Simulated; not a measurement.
# HgS: equation of state with BLYP+D3(BJ)

Crystal: HgS.

```
Hg S
1.0
     0.00000    2.79076    2.79076
     2.79076    0.00000    2.79076
     2.79076    2.79076    0.00000
Hg S
1 1
Direct
  0.00000 0.00000 0.00000
  0.50000 0.50000 0.50000
```

Measurements of this composition are mostly on another form, of space group No. 152.

```json
{
  "Program": "unnamed code",
  "Task": "equation of state",
  "Functional": "BLYP",
  "Dispersion": "D3(BJ)",
  "Potentials or basis": "built-in PAW",
  "Cutoff": "420 eV",
  "Density cutoff": "1680 eV",
  "k mesh": "8 × 8 × 8",
  "Occupations": "fermi-dirac, width 0.05 eV",
  "Spin": "no spin polarisation"
}
```

```
Equilibrium volume                      : 21.24 Å³/atom
Bulk modulus                            : 71 GPa
Pressure derivative of the bulk modulus : 5.1
```

Energy against volume, from the lowest point:
```
volume (Å³/atom)  energy (meV/atom)
          20.431               7.43
          20.866               1.52
          21.301               0.00
          21.736               2.38
          22.170               8.19
          22.605              17.04
          23.040              28.55
```

All runs of the series together: 7 s on 2 threads of Arm Neoverse V1, with other jobs on the host.

Caveat: the potentials were made for another functional, which shifts forces and pressure. The run has no spin-orbit coupling, so splittings on Hg are missing.
